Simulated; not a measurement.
# AlGaN₂ films: biaxial stress and wafer bow

Plane-wave DFT, r2SCAN, scalar-relativistic PAW potentials, cutoff 500 eV, no spin-orbit coupling; no spin polarisation. AlGaN₂ in space group P-4m2, a structure that wasn't matched to a measured phase, strained equally along a and b of the conventional cell, with c and the atoms relaxed within the symmetry (a film with c along the normal). Stress is the in-plane mean, tension positive.

| strain (%) | stress (GPa) | E − E(0) (meV/atom) |
| --- | --- | --- |
| -6.0 | ? | 82.2 |
| -4.0 | -13.44 | 34.7 |
| -2.0 | -6.21 | 8.2 |
| +0.0 | 0.00 | 0.0 |
| +2.0 | 5.32 | 7.4 |
| +4.0 | 9.88 | 28.1 |
| +6.0 | 13.86 | 60.1 |

Problem. Fit the stress, get the biaxial modulus and predict the missing row.

Solution. A parabola through the given rows is σ = -0.06 + 2.920 ε -0.1020 ε² GPa (ε in %), so M = dσ/dε = 292 GPa at zero. It predicts -21.25 GPa at -6.0 %; the run gave -21.88 GPa. The miss is 0.63 GPa, so the fit holds even one step beyond its range. The negative square term means that the film is stiffer in compression than in tension. The energies check it: E/V = Mε² at small strain, and a cubic fit with V = 10.89 Å³/atom gives M = 291 GPa, in agreement.

Problem. How much does a 50 nm film at +0.5 % strain bow a 300 mm Si(001) wafer 775 μm thick?

Solution. The fit, without its small constant, gives σ = 1.43 GPa. Stoney's formula, κ = 6σt_f/(M_s t_s²) with M_s = 180.5 GPa for Si(001) (literature), gives |κ| = 3.96×10⁻³ m⁻¹ and a bow κr²/2 = 44.5 μm at r = 150 mm, with the film side concave (tension pulls the edges up). This assumes a single-crystal or fully textured, unrelaxed film at 0 K.

Cost: about 10 core-minutes for the runs cited, on Intel Xeon Processor @ 2.50GHz (Skylake/Cascade Lake) (shared hosts).

The film softens steadily from compression to tension, and at every strain magnitude the compressed cell costs more energy than the stretched one. This is ordinary bond anharmonicity: shortening the Al–N and Ga–N bonds runs into steep short-range repulsion, while stretching them weakens the restoring force. Relaxation along the normal and changes in bond angle take up part of the load, so the modulus of 292 GPa measures a mixture of bond stretching and bending.

The symmetry suggests a layered cation ordering on a zinc-blende-type lattice. If so, the modulus belongs to a cube-face film and shouldn't be carried over to the usual c-plane wurtzite nitrides, which are stiffer in the plane and would bow the wafer more at equal strain and thickness. The predicted bow is the response to a chosen residual strain, not to the lattice mismatch with silicon. The smooth stress curve doesn't show that a real film would reach the larger strains without cracking or forming dislocations.
